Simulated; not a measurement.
A plane-wave DFT run (scalar-relativistic PAW potentials unless the input names others): input and command.

```yaml
crystal:
  lattice:
    - [2.1572848368, 1.2455089812, 7.3849735927]
    - [-2.1572848368, 1.2455089812, 7.3849735927]
    - [0.0, -2.4910179624, 7.3849735927]
  atoms:
    - { symbol: Na, position: [0.0, 0.0, 0.0] }
    - { symbol: Sb, position: [0.5, 0.5, 0.5] }
    - { symbol: Te, position: [0.2450796168, 0.2450796168, 0.2450796168] }
    - { symbol: Te, position: [0.7549203832, 0.7549203832, 0.7549203832] }
basis:
  ecutwfc: 420
kpoints:
  mp_grid: { grid: [9, 9, 9] }
hamiltonian:
  xc: lda
scf:
  occupations: { method: gaussian, width: 0.02 }
  max_iter: 80
output:
  forces: true
  eigenvalues: true
  stress: true
total_charge: -6
```

```bash
dft run input.yaml --threads 1 --pin off --max-ram 2560MiB --backend cpu --events-out ev --progress --plain --runs-dir out
```

Abridged log:
```
Pseudopotentials: kind: paw
Pseudopotential: Na, paw, valence charge 9, recommended cutoff 420 eV (normal)
Pseudopotential: Sb, paw, valence charge 15, recommended cutoff 420 eV (normal)
Pseudopotential: Te, paw, valence charge 16, recommended cutoff 420 eV (normal)
Functional definition: SPW92
Crystal: 4 atoms, lattice volume = 119.057 Å³
Basis set: ecut = 420 eV, 2311 PW (Γ), FFT grids on a1−a3, a2−a3, a3
Bands: 38, of which v1, the nominal top of the filled ones, is band 31 counted from 1 (30 counted from 0)
Symmetry: 12 space group operations
Space group: R-3m (ITA 166), of the structure as read, at distance tolerance 4.9e-5 Å
k-points: 85 of 729
Initial density: superposition of atomic densities (neutral atoms scaled as one to the charged cell's electrons: chi_scale 0, normalization atom), corrected by the library's trained network
Initial wavefunctions: pseudopotential atomic-orbital guess
Functional: x = slater, c = lda
SCF iter   1: F=—  HF=-21454.055168 eV  |F-HF|=—  |Δ(HF+E_count)|=         —  Δρ=2.90e-1  dr2=1.44e2  ethr=1.77e-3  ⟨swp⟩=9.8  Hψ=17276  notcnv=0  defer=4
SCF iter   2: F=—  HF=-21418.394397 eV  |F-HF|=—  |Δ(HF+E_count)|=    3.57e1  Δρ=1.74e-1  dr2=2.38e1  ethr=1.77e-3  ⟨swp⟩=6.0  Hψ=12178  notcnv=0  defer=151
SCF iter   3: F=—  HF=-21401.550545 eV  |F-HF|=—  |Δ(HF+E_count)|=    1.68e1  Δρ=3.02e-2  dr2=3.31e0  ethr=1.77e-3  ⟨swp⟩=4.6  Hψ=10211  notcnv=0  defer=153
SCF iter   4: F=—  HF=-21400.813990 eV  |F-HF|=—  |Δ(HF+E_count)|=   7.37e-1  Δρ=8.15e-3  dr2=1.04e-1  ethr=1.77e-3  ⟨swp⟩=3.7  Hψ=6996  notcnv=0  defer=150
SCF iter   5: F=—  HF=-21400.798540 eV  |F-HF|=—  |Δ(HF+E_count)|=   1.54e-2  Δρ=3.11e-3  dr2=3.17e-2  ethr=1.67e-4  ⟨swp⟩=2.5  Hψ=6723  notcnv=0  defer=148
SCF iter   6: F=—  HF=-21400.793276 eV  |F-HF|=—  |Δ(HF+E_count)|=   5.26e-3  Δρ=1.17e-3  dr2=3.32e-3  ethr=5.11e-5  ⟨swp⟩=3.3  Hψ=5224  notcnv=0  defer=148
SCF iter   7: F=—  HF=-21400.792232 eV  |F-HF|=—  |Δ(HF+E_count)|=   1.04e-3  Δρ=3.11e-4  dr2=2.69e-4  ethr=5.35e-6  ⟨swp⟩=2.0  Hψ=5735  notcnv=0  defer=63
automatic band count: iteration 7 solves 37 bands in place of 38: the levels show a gap, and the empty bands left out lie too high to hold charge; the band table lists the bands solved (type scf.n_extra_bands for more)
SCF iter   8: F=—  HF=-21400.792202 eV  |F-HF|=—  |Δ(HF+E_count)|=   3.00e-5  Δρ=6.86e-5  dr2=9.93e-6  ethr=4.34e-7  ⟨swp⟩=2.0  Hψ=3709  notcnv=0  defer=63
SCF iter   9: F=—  HF=-21400.792203 eV  |F-HF|=—  |Δ(HF+E_count)|=   9.20e-7  Δρ=2.54e-5  dr2=8.36e-7  ethr=1.60e-8  ⟨swp⟩=2.0  Hψ=5675  notcnv=0  defer=63
SCF iter  10: F=-21400.792203 eV  HF=-21400.792203 eV  |F-HF|=1.09e-8  |Δ(HF+E_count)|=   2.32e-7  Δρ=6.86e-6  dr2=6.46e-8  ethr=1.61e-10  ⟨swp⟩=11.5  Hψ=16999  notcnv=0
SCF 1 converged in 10 iterations: F = -21400.792203 eV  dr2 = 6.46e-8
SCF converged after 10 iterations
Free energy (F): -21400.792203 eV
Harris-Foulkes:  -21400.792203 eV  (|F-HF|=1.09e-8)
Internal energy: -21400.791759 eV  (E = F + TS)
E sigma→0 (E₀):  -21400.791981 eV
Entropy (-TS):   -0.000444 eV (-0.111 meV/atom)
Fermi energy:    10.380666 eV
--- Forces (eV/Å), atoms counted from 1 ---
  atom   1  Na     0.00000000     0.00000000     0.00000000
  atom   2  Sb     0.00000000     0.00000000     0.00000000
  atom   3  Te     0.00000000     0.00000000     3.27076603
  atom   4  Te     0.00000000     0.00000000    -3.27076603
--- Stress (GPa, compression-positive) ---
        5.781303       0.000000       0.000000
        0.000000       5.781303       0.000000
        0.000000       0.000000       6.665034
  P = ⅓ Tr σ = 6.0759 GPa (60.759 kbar)
```

Task: Find the fault.

Result: The fault is a net charge on a solid that should be neutral, 6 electrons a cell too many, offset by a uniform background, so that energy and pressure hang on that convention (total_charge: not typed → -6, the first being the value of the sound run). Setting it back cures it. The run converged all the same, with a total energy on another zero, pressure 6.08 GPa (with the neutralising background of the charged cell), largest force 3.271 eV/Å, no gap on the mesh, so convergence alone doesn't show that an input is right. A reference run on usual settings, whose relaxation ended at this geometry, converged, and the end of its own relaxation has pressure -0.01 GPa, largest force 0.003 eV/Å, gap on the mesh 0.69 eV.

It took 25 s on 1 thread of Arm Neoverse V2 (shared host), peak memory 0.52 GiB.